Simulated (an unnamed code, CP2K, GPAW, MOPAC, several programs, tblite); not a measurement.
Many methods on one cell: ZrSe3 (P2_1/m)

An 8-atom cell of ZrSe3 started from a crystallographic database, relaxed with r2SCAN+rVV10 in the unnamed code, was computed with several methods. The symmetry is P2_1/m (No. 11, monoclinic); a = 5.457 Å, b = 3.764 Å, c = 9.480 Å, β = 97.6° in the conventional setting, 24.12 Å³ an atom. Zr has 8 Se at 2.73–2.90 Å; Se has 4 Zr at 2.73–2.90 Å; Se has 1 Se at 2.35 Å and 2 Zr at 2.74 Å; Se has 1 Se at 2.35 Å and 2 Zr at 2.76 Å. Calculated for a static, non-magnetic cell.

```cif
data_structure
_symmetry_space_group_name_H-M 'P2_1/m'
_symmetry_Int_Tables_number 11
_cell_length_a 5.4567
_cell_length_b 3.7638
_cell_length_c 9.4798
_cell_angle_alpha 90.000
_cell_angle_beta 97.616
_cell_angle_gamma 90.000
_cell_volume 192.98
loop_
_atom_site_label
_atom_site_type_symbol
_atom_site_symmetry_multiplicity
_atom_site_Wyckoff_symbol
_atom_site_fract_x
_atom_site_fract_y
_atom_site_fract_z
_atom_site_occupancy
Zr1 Zr 2 e 0.28556 0.25000 0.65630 1
Se1 Se 2 e 0.76309 0.25000 0.55475 1
Se2 Se 2 e 0.45641 0.25000 0.17343 1
Se3 Se 2 e 0.88497 0.25000 0.16776 1
```

Gaps and times are for a single point on this cell; volume and bulk modulus come from each method's own relaxation or energy curve at fixed shape, which is too stiff where a cell has free coordinates or axes. Times are rough, from shared hosts (Arm Neoverse V1), and each method has its own mesh and cell size. A double dagger marks a value from a curve with shape and coordinates held. PM7 (MOPAC): levels, charges or heat of formation failed a check of plausibility, so no values are given. A star marks a curve whose lowest point is an end point. PM6 (MOPAC), PM7 (MOPAC), GFN1-xTB (tblite), GFN2-xTB (tblite) treat a cluster of cells at its zone centre, which samples few k points: where these miss a band edge, the gap comes out too large for that reason alone. Gaps from k meshes are read at a limited set of points (mesh, symmetry points, PBE's band edges), so each method's own least gap may be somewhat smaller. xTB and the PM methods were fitted mostly to molecules, and can miss a solid's gap by electronvolts. Minimal bases can be far off for gaps. Curves at held shape can't give the bulk modulus of a layered or molecular crystal, so none is listed. GLLB-SC's gap includes the derivative discontinuity. d marks a direct gap, i an indirect one (no mark: not told apart), a dash a value that wasn't computed or didn't pass its checks.

| method | kind | gap (eV) | own volume (Å³/atom) | bulk modulus (GPa) | atoms computed | processor time |
| --- | --- | --- | --- | --- | --- | --- |
| GFN1-xTB (tblite) | tight binding | 0.69 | 23.28‡ | – | 48 | – |
| GFN2-xTB (tblite) | tight binding | 0.55 | – | – | 48 | – |
| light PBE (260 eV and a coarse mesh) | light plane-wave | 0.42 i | – | – | 8 | 7.6 s |
| PM6 (MOPAC) | semi-empirical | 3.32 | – | – | 48 | – |
| PM7 (MOPAC) | semi-empirical | – | – | – | 48 | – |
| PBE/SZV (CP2K) | small basis | 0.68 i | 26.29*‡ | – | 8 | – |
| PBE/DZVP (CP2K) | small basis | 0.35 i | 24.79‡ | – | 8 | – |
| PBE | semilocal | 0.39 i | – | – | 8 | 64 s |
| r2SCAN | semilocal | 0.66 i | – | – | 8 | 2.1 min |
| GLLB-SC (GPAW) | model potential | 1.04 | – | – | 8 | – |

Against r2SCAN (0.66 eV) and with closed or daggered gaps left aside, the nearest gap at the points sampled is that of PBE/SZV (CP2K) (+0.02 eV) and the farthest that of PM6 (MOPAC) (+2.66 eV). r2SCAN is only a yardstick of convenience: semilocal gaps usually lie below measured ones, which GLLB-SC and hybrids aim to mend.

Spin-orbit coupling is left out.
